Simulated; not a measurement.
## K2CdH4Se2O10: 39K NMR of the central transition

Cell: an entry of the Crystallography Open Database (COD) whose atoms were relaxed with PBE, the cell held.

```cif
data_K2CdH4Se2O10
_symmetry_space_group_name_H-M 'P-1'
_symmetry_Int_Tables_number 2
_cell_length_a 6.6250
_cell_length_b 7.5420
_cell_length_c 11.3490
_cell_angle_alpha 72.170
_cell_angle_beta 74.550
_cell_angle_gamma 70.130
loop_
_atom_site_label
_atom_site_type_symbol
_atom_site_symmetry_multiplicity
_atom_site_Wyckoff_symbol
_atom_site_fract_x
_atom_site_fract_y
_atom_site_fract_z
K1 K 2 i 0.1938 0.2500 0.5970
K3 K 2 i 0.2691 0.7362 0.9259
Cd Cd 2 i 0.2485 0.0296 0.2520
H7 H 2 i 0.3658 0.3352 0.2914
H9 H 2 i 0.3525 0.6889 0.1953
H11 H 2 i 0.3106 0.6277 0.3410
H13 H 2 i 0.1757 0.4271 0.2086
Se15 Se 2 i 0.2636 0.7677 0.5772
Se17 Se 2 i 0.2583 0.2362 0.9142
O19 O 2 i 0.1847 0.0878 0.0513
O21 O 2 i 0.3728 0.0983 0.8090
O23 O 2 i 0.3094 0.3199 0.2230
O25 O 2 i 0.1260 0.6457 0.5479
O27 O 2 i 0.2393 0.7177 0.2709
O29 O 2 i 0.5052 0.6257 0.6124
O31 O 2 i 0.0364 0.4021 0.8715
O33 O 2 i 0.4362 0.3404 0.9245
O35 O 2 i 0.3130 0.9483 0.4537
O37 O 2 i 0.1267 0.8713 0.6980
```

One atom of each set is listed.

The numbers come from a DFT calculation (PBE, plane waves and PAW, scalar-relativistic, 420 eV cutoff, Γ-centred 4×4×2 k-points, Fermi–Dirac smearing 0.02 eV).

39K has I = 3/2 and Q = 60.30 mb (Pyykkö 2018); at 7.05 T its Larmor frequency is ν₀ = 14.0 MHz. Only the quadrupole interaction is simulated: positions count from each site's isotropic chemical shift, and shift anisotropy, dipolar and J coupling are left out.

Q: Give C_Q, η, the quadrupolar product P_Q = |C_Q|(1 + η²/3)^½, the second-order isotropic shift and the breadth of the pattern (static powder) for each K site.

A: 

| site | first shell | C_Q (MHz) | η | P_Q (MHz) | δ_QIS (ppm) | breadth (kHz) |
| --- | --- | --- | --- | --- | --- | --- |
| K1 | 9 O at 2.72–3.43 Å | -0.847 | 0.82 | 0.938 | -112 | 11.7 |
| K3 | 8 O at 2.73–3.20 Å; also 1 O at 3.63 Å | -1.52 | 0.78 | 1.67 | -355 | 36.8 |

δ_QIS = −(ν_Q²/30ν₀²)[I(I+1) − 3/4](1 + η²/3) × 10⁶ ppm with ν_Q = 3|C_Q|/[2I(2I−1)]; it falls as 1/B₀² in ppm, and the breadth as 1/B₀ in kHz.

The entry's hydrogen positions were far off; the other atoms hardly move on relaxation.

The run behind this (38 atoms in its input) took 2.5 min of wall time on 4 threads of Intel Xeon Platinum 8488C (Sapphire Rapids). Launch command: `dft run input.yaml --threads 4 --pin off --max-ram 8192MiB --backend cpu --events-out ev --progress --plain --runs-dir out`. The host was shared, and the program was a development build.
